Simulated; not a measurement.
# LiVSiO₅: do the settings matter for the field gradients?

This input was run with an electronic-structure code:

```yaml
crystal:
  lattice:
    - [3.5761168, -3.5849032, 0.0]
    - [3.5761168, 3.5849032, 0.0]
    - [0.0, 0.0, 3.7033024]
  atoms:
    - { symbol: Li, position: [0.5, 0.0, 0.5] }
    - { symbol: Li, position: [0.0, 0.5, 0.5] }
    - { symbol: V, position: [0.75, 0.25, 0.104401] }
    - { symbol: V, position: [0.25, 0.75, 0.895599] }
    - { symbol: Si, position: [0.25, 0.25, 0.0] }
    - { symbol: Si, position: [0.75, 0.75, 0.0] }
    - { symbol: O, position: [0.255477, 0.040358, 0.789908] }
    - { symbol: O, position: [0.75, 0.25, 0.751686] }
    - { symbol: O, position: [0.459642, 0.244523, 0.210092] }
    - { symbol: O, position: [0.040358, 0.255477, 0.210092] }
    - { symbol: O, position: [0.244523, 0.459642, 0.789908] }
    - { symbol: O, position: [0.755477, 0.540358, 0.210092] }
    - { symbol: O, position: [0.959642, 0.744523, 0.789908] }
    - { symbol: O, position: [0.540358, 0.755477, 0.789908] }
    - { symbol: O, position: [0.25, 0.75, 0.248314] }
    - { symbol: O, position: [0.744523, 0.959642, 0.210092] }
kpoints:
  mp_grid: { grid: [4, 4, 5] }
scf:
  occupations: { method: fermi_dirac, width: 0.02 }
  max_iter: 80
hamiltonian:
  xc: pbe
  pseudopotentials: { kind: paw }
output:
  forces: true
  stress: true
  populations: true
  efg:
    quadrupole_moments_barn: { Li: -0.0401, V: -0.052, O: -0.02558 }
    contact_densities: true
```

```sh
dft run input.yaml --threads 1 --pin off --max-ram 2560MiB --backend cpu --events-out ev --progress --plain --runs-dir out
```

It converged. Of its output the block on the nuclei alone is shown, without the SCF iterations, energies, forces and stress (one atom of each set):

```
--- PAW observables at the nuclei: V_zz in 10²¹ V/m², potentials from the cell's mean, atoms counted from 1 ---
  atom   1  Li V_zz =    -0.367546   η = 0.4103   by run symmetry: allowed   C_q = +0.3564 MHz
            electrostatic potential = -179.512967 V   contact ρ = 95.409359 e/Å³
  atom   3  V  V_zz =   +22.026557   η = 0.0199   by run symmetry: allowed   C_q = -27.6952 MHz
            electrostatic potential = -2700.084985 V   contact ρ = 66045.484771 e/Å³
  atom   5  Si V_zz =    +1.277921   η = 0.2313   by run symmetry: allowed
            electrostatic potential = -1372.668484 V   contact ρ = 12808.760937 e/Å³
  atom   7  O  V_zz =    +1.021483   η = 0.9464   by run symmetry: allowed   C_q = -0.6318 MHz
            electrostatic potential = -632.041127 V   contact ρ = 2155.916873 e/Å³
  atom   8  O  V_zz =    -1.749405   η = 0.6105   by run symmetry: allowed   C_q = +1.0820 MHz
            electrostatic potential = -629.994944 V   contact ρ = 2160.422320 e/Å³
```

**Question.** Can these gradients be trusted, and how do they compare with a run on standard settings?

**Answer.** No. Against the standard input the change is `crystal.lattice`: [[4.470146, -4.481129, 0.0], [4.470146, 4.481129, 0.0], [0.0, 0.0, 4.629128]] → [[3.5761168, -3.5849032, 0.0], [3.5761168, 3.5849032, 0.0], [0.0, 0.0, 3.7033024]]; `scf.max_iter`: not typed → 80. A site carries the number of its first atom; V_zz in 10²¹ V/m².

```json
{"site": "Li", "atom": "1", "V_zz standard": "0.26", "η standard": "0.07", "V_zz here": "-0.37", "η here": "0.41"}
{"site": "V", "atom": "3", "V_zz standard": "3.79", "η standard": "0.17", "V_zz here": "22.0", "η here": "0.02"}
{"site": "Si", "atom": "5", "V_zz standard": "-1.04", "η standard": "0.38", "V_zz here": "1.28", "η here": "0.23"}
{"site": "O7", "atom": "7", "V_zz standard": "6.81", "η standard": "0.51", "V_zz here": "1.02", "η here": "0.95"}
{"site": "O8", "atom": "8", "V_zz standard": "-0.82", "η standard": "0.53", "V_zz here": "-1.75", "η here": "0.61"}
```

The largest change of V_zz along a kept axis is on V, from 3.79 to 22.0. On O7, Si, Li the largest principal value lies along another axis in the second run, so the two V_zz can't be compared directly. At these positions the changed run has forces up to 34.6 eV/Å, so its atoms aren't at their own equilibrium. Its pressure is 408 GPa, against -3 GPa in the reference run. SCF iterations: 9 and 9. The changed input holds a lattice far too small, so its numbers aren't properties of the crystal.

On the reference run: The largest force is 1.3 eV/Å, so the atoms aren't at the calculated equilibrium and relaxing them would move these values. With these PAW files V_zz is typically within 2 to 3 % of all-electron values, but misses above 10 % occur on Li.

Timing: of two timed runs behind this (inputs of 16 atoms), the shorter took 6.2 s of wall time and the longer 12 s, on one thread of AMD EPYC 9R45 (Zen 5). The hosts were shared, and the program was a development build.
